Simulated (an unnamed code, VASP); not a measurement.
# Ga35PtN36 (Pt_Ga) in two plane-wave programs, part 2 of 2

Aim: how closely do two programs agree when they are given the same cell, functional and k mesh? Of the first pair: The structure shown is the start of the unnamed-code relaxation below; VASP solves that cell, so the two are compared at the walk's first step.

VASP 6.6.1 and the unnamed code.

So far: The structure; the unnamed code: relaxation, r2SCAN.

## 3. VASP: single point, r2SCAN, start cell, pair 1

Level of this step: r2SCAN; plane waves and PAW (Ga_d, N, Pt) (VASP).

The same cell, functional and mesh now go to VASP, with its own data sets.

Lines of VASP's logs that name or quote its potential files are left out.

Input file INCAR:

```
SYSTEM = Ga35PtN36
PREC = Accurate
ENCUT = 580
EDIFF = 1E-06
NELM = 120
ISMEAR = 0
SIGMA = 0.01
LREAL = Auto
ALGO = Normal
METAGGA = R2SCAN
LASPH = .TRUE.
NELECT = 644
NBANDS = 376
LORBIT = 11
LWAVE = .FALSE.
LCHARG = .FALSE.
ISIF = 2
ISYM = 0
GGA_COMPAT = .FALSE.
EFERMI = MIDGAP
LMIXTAU = .TRUE.
NCORE = 2
```

Input file POSCAR:

```
Ga35PtN36
1.0
    9.5498176343      0.0000000000      0.0000000000
   -4.7749088171      8.2703846728      0.0000000000
    0.0000000000      0.0000000000     10.3676632292
Ga N Pt
35 36 1
Direct
    0.2226846701      0.1122121929      0.2448117714
    0.1051243129      0.2191338217      0.4988874432
    0.2249334825      0.1117490947      0.7452935950
    0.1123903430      0.2241067463      0.0041250154
    0.2200900849      0.4419866965      0.2452262331
    0.1070506928      0.5534171845      0.4959813881
    0.2215215686      0.4440835760      0.7543432717
    0.1055060424      0.5520960851      0.9978501202
    0.2246268627      0.7749684269      0.2471191380
    0.1103055501      0.8848011658      0.4961878956
    0.2206779691      0.7757895496      0.7450269968
    0.1086436853      0.8834169496      0.9975174513
    0.5528345135      0.1133193965      0.2523352603
    0.4419783332      0.2236412299      0.5032164804
    0.5595421465      0.1170259956      0.7492424115
    0.4422202645      0.2258662776      0.9985951290
    0.5508726764      0.4448394054      0.2478353071
    0.5583684566      0.4499742330      0.7515018406
    0.4429701038      0.5510655405      0.0027035765
    0.5521258856      0.7802323901      0.2505648517
    0.4475467732      0.8873338170      0.5025443906
    0.5590864762      0.7808816948      0.7532685840
    0.4399187787      0.8842981662      0.0019251947
    0.8935825267      0.1158562797      0.2516410827
    0.7826817874      0.2226640081      0.5016805509
    0.8873873257      0.1086710033      0.7451483357
    0.7792902794      0.2278854098      0.9983811946
    0.8884377459      0.4492614488      0.2508000060
    0.7820200936      0.5594138826      0.5025937750
    0.8937634113      0.4471873010      0.7467142623
    0.7772527070      0.5576558023      0.0038364258
    0.8850883072      0.7718339899      0.2499939420
    0.7820164988      0.8874860470      0.4984131801
    0.8936349788      0.7795962649      0.7466097064
    0.7777283667      0.8940954130      0.9997474620
    0.2202368241      0.1057617069      0.4401021618
    0.1134692142      0.2243201584      0.1835875605
    0.2176702728      0.1063547870      0.9357439363
    0.1092348205      0.2190526888      0.6920448554
    0.2213715037      0.4388428282      0.4382016371
    0.1111135315      0.5503210770      0.1879715763
    0.2175989199      0.4422865616      0.9410511110
    0.1144323236      0.5530572254      0.6866963020
    0.2181690222      0.7781234192      0.4351132845
    0.1058030977      0.8855239859      0.1857332706
    0.2179329953      0.7787181921      0.9360824889
    0.1082163009      0.8843909068      0.6911138838
    0.5615784123      0.1136854012      0.4378322192
    0.4453348555      0.2206753461      0.1835438669
    0.5614613530      0.1150322552      0.9374289833
    0.4400578523      0.2235400254      0.6872025877
    0.5515306465      0.4392314437      0.4358832748
    0.4406230608      0.5507101762      0.1905273113
    0.5559704480      0.4396633462      0.9365204854
    0.4392219464      0.5543455572      0.6858885019
    0.5590909662      0.7837757561      0.4375983189
    0.4475041808      0.8866972082      0.1855910978
    0.5550290607      0.7822204475      0.9358750169
    0.4393476820      0.8840412253      0.6894444623
    0.8907837242      0.1125969392      0.4424996162
    0.7815594313      0.2200326916      0.1877688305
    0.8874434468      0.1147955068      0.9402813136
    0.7751391661      0.2206378630      0.6922791415
    0.8924475531      0.4443857384      0.4344350217
    0.7776384498      0.5600955921      0.1856628594
    0.8852689314      0.4394569471      0.9404673729
    0.7732004388      0.5566437575      0.6874465193
    0.8914770344      0.7798972182      0.4336552896
    0.7720310421      0.8844318964      0.1876066918
    0.8861902628      0.7811021199      0.9376442681
    0.7725156583      0.8873808523      0.6900842400
    0.4415088237      0.5568361306      0.5029244184
```

Input file KPOINTS:

```
Points of the shifted mesh
1
Reciprocal
 0.2500000000  0.2500000000  0.2500000000 1
```

PAW data sets: Ga_d, N and Pt (PBE family, release 64).

Started as:

```console
mpirun -np 8 vasp_std
```

Numbers of over 12 decimals in the logs are rounded to 6 here.

The program printed:

```text
[banner, memory and clock lines left out]
running    8 mpi-ranks, on    1 nodes
[...]
|                                                                             |
|               ----> ADVICE to this user running VASP <----                  |
|                                                                             |
|     You enforced a specific xc type in the INCAR file but a different       |
|     [... a line on the potential file left out ...]
|     I HOPE YOU KNOW WHAT YOU ARE DOING!                                     |
|                                                                             |

 LDA part: xc-table for (None), standard interpolation
 POSCAR, INCAR and KPOINTS ok, starting setup
[...]
entering main loop
       N       E                     dE             d eps       ncg     rms          rms(c)
DAV:   1     0.131564739256E+05    0.13156E+05   -0.24259E+05   752   0.350E+03
DAV:   2     0.261780673025E+04   -0.10539E+05   -0.10060E+05   752   0.102E+03
DAV:   3    -0.470513835449E+03   -0.30883E+04   -0.29095E+04   880   0.357E+02
DAV:   4    -0.943128803795E+03   -0.47261E+03   -0.45579E+03   816   0.137E+02
DAV:   5    -0.100855274261E+04   -0.65424E+02   -0.64743E+02  1296   0.498E+01BRMIX: very serious problems
 the old and the new charge density differ
 old charge density:   645.00000 new  644.00001
    0.535E+01
DAV:   6    -0.888073078108E+03    0.12048E+03   -0.35860E+02  1168   0.600E+01    0.642E+01
DAV:   7    -0.869545074146E+03    0.18528E+02   -0.78603E+01   912   0.213E+01    0.155E+01
DAV:   8    -0.842853546464E+03    0.26692E+02   -0.12052E+01   928   0.201E+01    0.103E+01
DAV:   9    -0.824965182208E+03    0.17888E+02   -0.47278E+00   944   0.762E+00    0.762E+00
[...]
DAV:  23    -0.828018087334E+03    0.15794E-05   -0.37434E-06   640   0.219E-02    0.102E-02
DAV:  24    -0.828018085888E+03    0.14460E-05   -0.17961E-06   552   0.133E-02    0.449E-03
DAV:  25    -0.828018085445E+03    0.44286E-06   -0.56505E-06   640   0.764E-03
   1 F= -.82801809E+03 E0= -.82801809E+03  d E =-.110850E-14
```

Parts of OUTCAR (step 3):

```text
 POSITION                                       TOTAL-FORCE (eV/Angst)
 -----------------------------------------------------------------------------------
      1.59080      0.92804      2.53813         0.114731     -0.761570      0.607956
     -0.04243      1.81232      5.17230         1.360635     -0.217950      0.844104
      1.61448      0.92421      7.72695        -0.746568     -0.596477      1.030080
      0.00322      1.85345      0.04277        -0.309325     -1.161424     -1.850591
     -0.00863      3.65540      2.54242         0.046723     -0.134795      0.257254
     -1.62020      4.57697      5.14217         0.758714      0.722182      0.514753
     -0.00497      3.67274      7.82078        -0.446973     -1.092684     -0.013870
     -1.62865      4.56605     10.34537         0.080656      0.626986      0.169119
     -1.55526      6.40929      2.56205        -0.721094      0.351471     -0.192414
     -3.17145      7.31765      5.14431        -0.151514      0.607992      0.699724
     -1.59689      6.41608      7.72419         0.030505      0.041869      0.873071
     -3.18071      7.30620     10.34193        -0.782315      0.755928      0.143441
      4.73838      0.93719      2.61613         1.227181     -0.198849     -0.692977
      3.15295      1.84960      5.21718         0.270361     -1.096985     -0.494592
[...]
-----------------------------------------------------------------------------------
    total drift:                               -0.014976     -0.000056      0.049511

  FREE ENERGIE OF THE ION-ELECTRON SYSTEM (eV)
  ---------------------------------------------------
  free  energy   TOTEN  =      -828.0180854448 eV

  energy  without entropy=     -828.0180854448  energy(sigma->0) =     -828.01808544

[... 1 further part left out ...]
```

The run ends at a pressure of 1.20 GPa, with forces up to 2.5 eV/Å.

## 4. Comparison

Known differences besides the potentials themselves: VASP keeps PBE cores, the unnamed code makes them for the functional; fixed occupations in the unnamed code, narrow Gaussian smearing in VASP; the cutoff is 500 eV in the unnamed code and 580 eV in VASP (PREC = Accurate, projectors in real space). Total energies have different zeros and are not compared.

Forces on 9 of the 72 atoms, those with the largest forces and the largest differences (eV/Å; atoms numbered as in POSCAR):

| atom | unnamed code x, y, z | VASP x, y, z |
| --- | --- | --- |
| Ga4 | -0.305, -1.151, -1.831 | -0.309, -1.161, -1.851 |
| Ga16 | 0.588, -1.692, -0.654 | 0.601, -1.727, -0.665 |
| Ga32 | -0.284, 1.458, -0.707 | -0.287, 1.488, -0.727 |
| N40 | -1.842, -1.540, -0.507 | -1.873, -1.523, -0.522 |
| N52 | 0.992, 0.138, -0.099 | 1.075, 0.139, -0.131 |
| N55 | 0.257, 0.631, 2.085 | 0.254, 0.624, 2.188 |
| N56 | 1.064, 1.875, 0.055 | 1.069, 1.829, 0.043 |
| N66 | -0.383, 1.774, -0.941 | -0.400, 1.800, -0.965 |
| Pt72 | 0.671, -0.099, -0.997 | 0.632, -0.017, -1.055 |

The forces differ by 19 meV/Å r.m.s., which is 2.5 % of the r.m.s. force of 0.755 eV/Å (both taken over all components). The cell carries a charge of +1 e against a uniform background, so its pressure also hangs on how the neutralising background is counted, and in a defect's cell a gap may be the spacing between its levels.

## 5. The unnamed code: relaxation, r2SCAN

This run makes the geometry at which the two programs are then compared.

The structure compared here is the end of the unnamed-code relaxation.

This is the run of step 2 again, met here at its other cell.

## 6. VASP: single point, r2SCAN, relaxed atoms in a fixed cell, pair 2

The same cell, functional and mesh now go to VASP, with its own data sets.

INCAR is that of step 3.

Input file POSCAR:

```
Ga35PtN36
1.0
    9.5498176255      0.0000000000      0.0000000000
   -4.7749088128      8.2703846652      0.0000000000
    0.0000000000      0.0000000000     10.3676632200
Ga N Pt
35 36 1
Direct
    0.2205514041      0.1078493579      0.2490748750
    0.1052968193      0.2108200748      0.5019331595
    0.2209417182      0.1083770915      0.7507270052
    0.1105182944      0.2208313995      0.9981456277
    0.2162189653      0.4378833980      0.2473390732
    0.1069245387      0.5513761141      0.5005070002
    0.2194039976      0.4420593110      0.7475945746
    0.1099815062      0.5548331402      0.9988652371
    0.2223531696      0.7752816942      0.2493692388
    0.1104397417      0.8833351009      0.4998039056
    0.2221025154      0.7764947168      0.7504448692
    0.1105924864      0.8874616154      0.0002690186
    0.5551858869      0.1114397141      0.2489827509
    0.4372851811      0.2169855142      0.5014349044
    0.5559606921      0.1127902009      0.7506660691
    0.4427271057      0.2218059820      0.9984048941
    0.5536413853      0.4417930022      0.2459445285
    0.5553657016      0.4441598798      0.7477396193
    0.4435888086      0.5570134716      0.0003908625
    0.5603524810      0.7839977170      0.2477508955
    0.4447120564      0.8949610623      0.5023442669
    0.5596789828      0.7841032680      0.7497140145
    0.4437707513      0.8895976395      0.9993225103
    0.8889599521      0.1108402145      0.2496349282
    0.7769393353      0.2215465887      0.4997528976
    0.8891572822      0.1126945176      0.7514912476
    0.7770264603      0.2223924638      0.0002141364
    0.8872725782      0.4430664677      0.2489431888
    0.7758486404      0.5567708831      0.5007605724
    0.8875479935      0.4436263157      0.7498850800
    0.7766829754      0.5554844467      0.9989858439
    0.8888000540      0.7766636313      0.2494461592
    0.7896827555      0.8970802078      0.5038487667
    0.8897510452      0.7773577344      0.7509584873
    0.7788981537      0.8896629803      0.9989512731
    0.2185135870      0.1045552468      0.4376737120
    0.1100812823      0.2184560384      0.1858116995
    0.2208781850      0.1091771263      0.9380970216
    0.1107572390      0.2200324272      0.6891521630
    0.2033265835      0.4228854490      0.4368642229
    0.1097353805      0.5530318810      0.1878515207
    0.2228778060      0.4445923933      0.9365872350
    0.1099203082      0.5541900852      0.6878780494
    0.2236660550      0.7735411985      0.4382019689
    0.1107585542      0.8857716567      0.1884639520
    0.2218737420      0.7768637182      0.9383611396
    0.1110306831      0.8867207561      0.6878631945
    0.5548330940      0.1143837094      0.4375482795
    0.4426652296      0.2207854793      0.1869765591
    0.5550243181      0.1118425972      0.9383938675
    0.4428920128      0.2221744255      0.6884955302
    0.5487285473      0.4379927257      0.4374803890
    0.4431873913      0.5567288790      0.1930348526
    0.5533199315      0.4455450709      0.9368709640
    0.4457731608      0.5616314456      0.6827969498
    0.5774584376      0.8054381239      0.4390667364
    0.4445557007      0.8890514942      0.1881592122
    0.5554564043      0.7781880488      0.9379644040
    0.4446939716      0.8906094605      0.6890312231
    0.8887050697      0.1128952086      0.4371664205
    0.7771016762      0.2212241725      0.1883195406
    0.8881671598      0.1117898641      0.9385701839
    0.7772936802      0.2220362248      0.6879273987
    0.8849416237      0.4437751839      0.4376217518
    0.7758292674      0.5541224534      0.1881457155
    0.8877118635      0.4443242430      0.9379959492
    0.7766798552      0.5553856982      0.6878858365
    0.8882994122      0.7766627183      0.4380004694
    0.7798619504      0.8890744607      0.1870420598
    0.8886652131      0.7773246810      0.9385880224
    0.7811338685      0.8909429248      0.6902592743
    0.4425469350      0.5703270351      0.4854083484
```

KPOINTS is that of step 3.

Started as:

```console
mpirun -np 8 vasp_std
```

The program printed:

```text
[banner, memory and clock lines left out]
running    8 mpi-ranks, on    1 nodes
[...]
[... a notice as in an earlier step ...]

 LDA part: xc-table for (None), standard interpolation
 POSCAR, INCAR and KPOINTS ok, starting setup
[...]
entering main loop
       N       E                     dE             d eps       ncg     rms          rms(c)
DAV:   1     0.131447033833E+05    0.13145E+05   -0.24281E+05   752   0.350E+03
DAV:   2     0.261856419761E+04   -0.10526E+05   -0.10044E+05   752   0.102E+03
DAV:   3    -0.476587449046E+03   -0.30952E+04   -0.29018E+04   888   0.356E+02
DAV:   4    -0.942112226980E+03   -0.46552E+03   -0.44835E+03   816   0.137E+02
DAV:   5    -0.100999385024E+04   -0.67882E+02   -0.67178E+02  1288   0.500E+01BRMIX: very serious problems
 the old and the new charge density differ
 old charge density:   645.00000 new  644.00000
    0.496E+01
DAV:   6    -0.888574678143E+03    0.12142E+03   -0.29075E+02  1192   0.571E+01    0.392E+01
DAV:   7    -0.853757898322E+03    0.34817E+02   -0.69588E+01   896   0.203E+01    0.119E+01
DAV:   8    -0.846089794111E+03    0.76681E+01   -0.77835E+00   864   0.161E+01    0.799E+00
DAV:   9    -0.827767663494E+03    0.18322E+02   -0.60614E+00   968   0.143E+01    0.305E+00
[...]
DAV:  22    -0.830414800464E+03    0.39225E-05   -0.11323E-06   448   0.100E-02    0.450E-03
DAV:  23    -0.830414788697E+03    0.11768E-04   -0.73361E-06   768   0.148E-02    0.238E-03
DAV:  24    -0.830414788572E+03    0.12436E-06   -0.34012E-06   624   0.654E-03
   1 F= -.83041479E+03 E0= -.83041479E+03  d E =0.000000E+00
```

From OUTCAR (step 6):

```text
 POSITION                                       TOTAL-FORCE (eV/Angst)
 -----------------------------------------------------------------------------------
      1.59125      0.89196      2.58232        -0.002451     -0.007533     -0.004614
     -0.00108      1.74356      5.20387         0.004345     -0.000990      0.029240
      1.59246      0.89632      7.78328        -0.004388     -0.004715     -0.001652
      0.00098      1.82636     10.34844        -0.000429      0.006429     -0.004659
     -0.02600      3.62146      2.56433         0.014619     -0.001185      0.000206
     -1.61166      4.56009      5.18909         0.009481     -0.010879      0.004153
     -0.01552      3.65600      7.75081         0.003355      0.013165      0.001965
     -1.59897      4.58868     10.35590         0.007622      0.001225      0.000815
     -1.57847      6.41188      2.58538         0.001466      0.001319      0.001948
     -3.16317      7.30552      5.18180         0.003996     -0.006063     -0.000346
     -1.58665      6.42191      7.78036         0.002033     -0.007758     -0.006755
     -3.18141      7.33965      0.00279         0.004736      0.000362      0.001361
      4.76981      0.92165      2.58137         0.003985      0.004522     -0.007149
      3.13991      1.79455      5.19871        -0.002866      0.010178      0.017428
[...]
-----------------------------------------------------------------------------------
    total drift:                               -0.019151     -0.019613     -0.106668

  FREE ENERGIE OF THE ION-ELECTRON SYSTEM (eV)
  ---------------------------------------------------
  free  energy   TOTEN  =      -830.4147885724 eV

  energy  without entropy=     -830.4147885724  energy(sigma->0) =     -830.41478857

[... 1 part as in an earlier step ...]
```

The run ends at a pressure of 0.06 GPa, with forces up to 0.066 eV/Å.

## 7. Side by side

Compared:

| quantity | unnamed code | VASP | difference |
| --- | --- | --- | --- |
| gap on the k mesh (eV) | 0.469 | 0.450 | +0.018 |

The largest component of a force difference here is 42 meV/Å. A gap on the mesh is an upper bound, since the band edges may lie between its points; neither run holds spin-orbit coupling, which can move the band edges of a compound of Pt. The cell carries a charge of +1 e against a uniform background, so its pressure also hangs on how the neutralising background is counted, and in a defect's cell a gap may be the spacing between its levels.

## 8. What came out

```yaml
r_m_s_force_difference_single_point_r2scan_start_cell_pair_1: 2.5 % of the r.m.s. force
difference_in_gap_on_the_k_mesh_single_point_r2scan_relaxed_atoms_in_a_fixed_cell_pair_2: 0.018 eV
r_m_s_force_difference_single_point_r2scan_relaxed_atoms_in_a_fixed_cell_pair_2: 8.8 meV/Å
```

**Reading.** The r.m.s. force difference is 2.5 % of the r.m.s. force (single point, r2SCAN, start cell, pair 1), within the 3 % picked in this series as the mark of a large difference. The data sets hold unlike numbers of valence electrons (652 in the unnamed code and 644 in VASP), so part of the differences may come from the potentials. How closely two codes agree says nothing of how well the functional describes the real material.

[Lines on the potential files, build, host, timing and source positions are cut from VASP's logs without a mark.]

[Logs are printed without paths, hosts, clocks, repeated set-up lines and the standing remarks that a program may print on its own settings, such as how far it seeks lower states.]

[Hosts, paths, dates, database ids (printed as entryN), source tags and the programs' standing remarks are cut or masked in the printed files.]

[VASP runs that did not converge can be left out without a line of their own.]
